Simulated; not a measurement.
Crystal: InRh.

```
CELL_PARAMETERS angstrom
3.19600 0.00000 0.00000
0.00000 3.19600 0.00000
0.00000 0.00000 3.19600
ATOMIC_POSITIONS crystal
In 0.50000 0.50000 0.50000
Rh 0.00000 0.00000 0.00000
```

```yaml
Program: an electronic-structure code
Task: relaxation of cell and atoms
Functional: LDA
Potentials_or_basis: built-in PAW
Cutoff: "420 eV (not typed: the program's choice for these potentials)"
k_mesh: 8 × 8 × 8
Occupations: fermi-dirac, width 0.05 eV
Spin: no spin polarisation
```

At the start: volume 16.32 Å³/atom.

Task: How do energy, volume and symmetry change on relaxing?

Result: It ends after 6 steps and the volume is 15.78 Å³/atom (-3.3 %); space group Pm-3m (No. 221, to 0.05 Å).

The path:
| step | energy change (eV) | largest force (eV/Å) | volume (Å³) |
| --- | --- | --- | --- |
| 1 | 0.0000 | 0.0000 | 32.65 |
| 2 | -0.0207 | 0.0000 | 31.67 |
| 3 | -0.0209 | 0.0000 | 31.56 |
| 4 | -0.0205 | 0.0000 | 31.56 |
| 5 | -0.0205 | 0.0000 | 31.57 |
| 6 | -0.0205 | 0.0000 | 31.57 |

Final structure:
```
In Rh
1.0
     3.16036    0.00000    0.00000
     0.00000    3.16036    0.00000
     0.00000    0.00000    3.16036
In Rh
1 1
Direct
  0.50000 0.50000 0.50000
  0.00000 0.00000 0.00000
```

Caveat: the plane-wave basis is chosen anew once the cell has moved, so the energies of steps on either side of that aren't comparable; the PAW data sets come from PBE, with cores solved anew for the run's functional, which leaves a small shift of forces and pressure.

The LDA cell relaxation behind this (2 atoms in its input) needed 11 s on 2 threads of Intel Xeon at 2.5 GHz (Skylake/Cascade Lake), with a peak memory of 0.35 GiB. Launch command: `dft run input.yaml --threads 2 --pin off --max-ram 5632MiB --backend cpu --events-out ev --progress --plain --runs-dir out`. The host was shared with other jobs. The program was a development build.
